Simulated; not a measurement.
Cells of relaxed bulk InP (F-43m, 25.39 Å³/atom, gap on the mesh 0.57 eV) whose upper half is shifted onto another sublattice; atoms and the cell's height are relaxed. Energies are the mean of the cell's two boundaries over the bulk on a matched mesh.

Method: DFT PBEsol, scalar-relativistic, plane waves, PAW.

Cutoff 420 eV; k points 8×6×2 on the computed 16-atom cell (Γ-centred); Gaussian smearing, width 0.05 eV; no spin polarisation.

Start ((110), species swapped):

```
CELL_PARAMETERS angstrom
4.15650 0.00000 0.00000
0.00000 5.87818 0.00000
0.00000 0.00000 16.62601
ATOMIC_POSITIONS crystal
In 0.00000 0.00000 0.00000
P 0.00000 0.75000 0.12500
In 0.50000 0.50000 0.12500
P 0.50000 0.25000 0.25000
In 0.00000 0.00000 0.25000
P 0.00000 0.75000 0.37500
In 0.50000 0.50000 0.37500
In 0.50000 0.25000 0.50000
P 0.00000 0.00000 0.50000
In 0.00000 0.75000 0.62500
P 0.50000 0.50000 0.62500
In 0.50000 0.25000 0.75000
P 0.00000 0.00000 0.75000
In 0.00000 0.75000 0.87500
P 0.50000 0.50000 0.87500
P 0.50000 0.25000 0.00000
```

Relax it.

The free energy falls by 86 meV/atom.

* boundary energy (mJ/m²): 355
* excess width (Å): 0.00
* gap on the mesh (eV): 0.35

Relaxed structure:
```yaml
crystal:
  lattice:
    - [4.15650, 0.00000, 0.00000]
    - [0.00000, 5.87818, 0.00000]
    - [0.00000, 0.00000, 16.61623]
  atoms:
    - { symbol: In, position: [0.00000, 0.03152, 0.99908] }
    - { symbol: P, position: [0.00000, 0.80743, 0.13035] }
    - { symbol: In, position: [0.50000, 0.55977, 0.12007] }
    - { symbol: P, position: [0.50000, 0.30743, 0.24465] }
    - { symbol: In, position: [0.00000, 0.05977, 0.25493] }
    - { symbol: P, position: [0.00000, 0.79147, 0.37792] }
    - { symbol: In, position: [0.50000, 0.53152, 0.37592] }
    - { symbol: In, position: [0.50000, 0.21848, 0.49908] }
    - { symbol: P, position: [0.00000, 0.95853, 0.49708] }
    - { symbol: In, position: [0.00000, 0.69023, 0.62007] }
    - { symbol: P, position: [0.50000, 0.44257, 0.63035] }
    - { symbol: In, position: [0.50000, 0.19023, 0.75493] }
    - { symbol: P, position: [0.00000, 0.94257, 0.74465] }
    - { symbol: In, position: [0.00000, 0.71848, 0.87592] }
    - { symbol: P, position: [0.50000, 0.45853, 0.87792] }
    - { symbol: P, position: [0.50000, 0.29147, 0.99708] }
```

The run took 4.9 min on 2 threads of Intel(R) Xeon(R) Platinum 8488C (Sapphire Rapids) (shared host), peak memory 1.5 GiB.